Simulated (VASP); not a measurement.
GaS, a slab with vacuum:

```
S Ga
1.0
     3.58917    0.00000    0.00000
    -1.79459    3.10831    0.00000
     0.00000    0.00000   22.65000
S Ga
2 2
Direct
  0.33333 0.66667 0.39754
  0.33333 0.66667 0.60246
  0.66667 0.33333 0.44588
  0.66667 0.33333 0.55412
```

Base run:

| Property | Result |
| --- | --- |
| Program | VASP 6.6.1 |
| Functional | PBE0 |
| Potentials or basis | VASP PAW PBE potentials, release 64 (S, Ga_d) |
| Cutoff | 520 eV |
| k mesh | 9 × 9 × 1 |
| Occupations | gaussian, width 0.03 eV |
| Spin | no spin polarisation |

Its results: band gap on the k mesh 4.06 eV, indirect (least direct gap 4.47 eV); largest force 0.292 eV/Å.

Q: The run is repeated on the same cell with these changes: functional from PBE0 to HSE06. What comes out?

A: Band gap on the k mesh 3.37 eV, indirect (least direct gap 3.79 eV); largest force 0.283 eV/Å.

Caveats: the PAW data sets were made with another functional, which shifts forces and pressure a little.

A k mesh can miss the band edges.

Wall times with 4 atoms in the input: HSE06 band structure, 30 min; PBE0 band structure, 51 min. They ran on 4 MPI ranks of Intel Xeon Platinum 8488C (Sapphire Rapids). Launch command: `mpirun -np 4 vasp_std > vasp.out`. The times give a sense of scale, and aren't a controlled comparison. The hosts were shared with other jobs.
